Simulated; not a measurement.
# Hf: equation of state with r2SCAN

Crystal: Hf.

```
Hf
1.0
    -1.80500    1.80500    1.80500
     1.80500   -1.80500    1.80500
     1.80500    1.80500   -1.80500
Hf
1
Direct
  0.00000 0.00000 0.00000
```

This isn't the form of Hf at room conditions, which is hcp.

```yaml
Program: an electronic-structure code
Task: equation of state
Functional: r2SCAN
Potentials_or_basis: all-electron LAPW, scalar-relativistic
Basis_error_allowed: 0.001 eV/atom
k_mesh: 10 × 10 × 10
Occupations: fermi-dirac, width 0.05 eV
Spin: no spin polarisation
```

```json
{"Equilibrium volume": "22.18 Å³/atom (rough: see the caveat)", "Bulk modulus": "102 GPa (rough)"}
```

Energy against volume, from the lowest point:
| volume (Å³/atom) | energy (meV/atom) |
| --- | --- |
| 22.112 | 0.00 |
| 22.582 | 2.19 |
| 23.052 | 10.29 |
| 23.523 | 23.84 |
| 23.993 | 42.39 |
| 24.464 | 65.58 |
| 24.934 | 93.01 |

All runs of the series together: 52 s on 1 thread of Arm Neoverse V1 (shared host).

Caveat: the minimum lies near or beyond the end of the volumes run. The run has no spin-orbit coupling, so splittings on Hf are missing.
